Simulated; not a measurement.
Input, command and steps of a relaxation.

```yaml
crystal:
  lattice:
    - [-2.0796574601, 2.0796574601, 5.6346441251]
    - [2.0796574601, -2.0796574601, 5.6346441251]
    - [2.0796574601, 2.0796574601, -5.6346441251]
  atoms:
    - { symbol: Sr, position: [0.0, 0.0, 0.0] }
    - { symbol: As, position: [0.6418912156, 0.6418912156, 0.0] }
    - { symbol: As, position: [0.3581087844, 0.3581087844, 0.0] }
    - { symbol: Ru, position: [0.25, 0.75, 0.5] }
    - { symbol: Ru, position: [0.75, 0.25, 0.5] }
basis:
  ecutwfc: 420
kpoints:
  mp_grid: { grid: [12, 12, 12] }
hamiltonian:
  xc: pbe
scf:
  occupations: { method: gaussian, width: 0.1 }
output:
  forces: true
  stress: true
  eigenvalues: true
  write_density: true
  write_potential: true
  elf: true
  volumetric_format: npy
relax:
  adjacent_minimum: "off"
  f_tol: 0.01
  max_steps: 30
  cell: { stress_tol: 0.1, fix: [volume] }
```

```bash
dft run input.yaml --threads 2 --pin off --max-ram 5120MiB --backend cpu --events-out ev --progress --plain --runs-dir out
```

Level of theory: DFT PBE, scalar-relativistic, plane waves, PAW.

The volume is held at 0.97 times that of the relaxed cell.

Of 5 frames 4 are shown, positions in Å and forces in eV/Å; the SCF threshold varies from step to step. Steps run on the plane waves of an earlier cell, with a Pulay correction in the pressure. The basis is chosen afresh for the last frame, the zero of the energies, and at times for earlier ones too; energy and pressure step there, also at an unchanged geometry.

```xyz
5
Lattice="-2.0797 2.0797 5.6346 2.0797 -2.0797 5.6346 2.0797 2.0797 -5.6346" Properties=species:S:1:pos:R:3:forces:R:3 pbc="T T T" step=1 free_energy_over_end_meV_per_atom=3.39 pressure_GPa=3.91
Sr    0.0000    0.0000    0.0000    0.0000    0.0000    0.0000
As    0.0000    0.0000    7.2337    0.0000    0.0000   -0.3864
As    0.0000    0.0000    4.0356    0.0000    0.0000    0.3864
Ru    2.0797    0.0000    2.8173    0.0000    0.0000    0.0000
Ru    0.0000    2.0797    2.8173    0.0000    0.0000    0.0000
5
Lattice="-2.0907 2.0907 5.5752 2.0907 -2.0907 5.5752 2.0907 2.0907 -5.5752" Properties=species:S:1:pos:R:3:forces:R:3 pbc="T T T" step=2 free_energy_over_end_meV_per_atom=0.29 pressure_GPa=2.13
Sr    0.0000    0.0000    0.0000    0.0000    0.0000    0.0000
As    0.0000    0.0000    7.1265    0.0000    0.0000    0.0734
As    0.0000    0.0000    4.0238    0.0000    0.0000   -0.0734
Ru    2.0907    0.0000    2.7876    0.0000    0.0000    0.0000
Ru    0.0000    2.0907    2.7876    0.0000    0.0000    0.0000
5
Lattice="-2.0957 2.0957 5.5489 2.0957 -2.0957 5.5489 2.0957 2.0957 -5.5489" Properties=species:S:1:pos:R:3:forces:R:3 pbc="T T T" step=3 free_energy_over_end_meV_per_atom=0.03 pressure_GPa=2.05
Sr    0.0000    0.0000    0.0000    0.0000    0.0000    0.0000
As    0.0000    0.0000    7.0962    0.0000    0.0000    0.0112
As    0.0000    0.0000    4.0016    0.0000    0.0000   -0.0112
Ru    2.0957    0.0000    2.7745    0.0000    0.0000    0.0000
Ru    0.0000    2.0957    2.7745    0.0000    0.0000    0.0000
5
Lattice="-2.0974 2.0974 5.5397 2.0974 -2.0974 5.5397 2.0974 2.0974 -5.5397" Properties=species:S:1:pos:R:3:forces:R:3 pbc="T T T" step=5 free_energy_over_end_meV_per_atom=0.00 pressure_GPa=1.99
Sr    0.0000    0.0000    0.0000    0.0000    0.0000    0.0000
As    0.0000    0.0000    7.0849    0.0000    0.0000   -0.0008
As    0.0000    0.0000    3.9944    0.0000    0.0000    0.0008
Ru    2.0974    0.0000    2.7698    0.0000    0.0000    0.0000
Ru    0.0000    2.0974    2.7698    0.0000    0.0000    0.0000
```

Time: 2.1 min on 2 threads of Arm Neoverse V1, on a shared host, peak memory 0.79 GiB.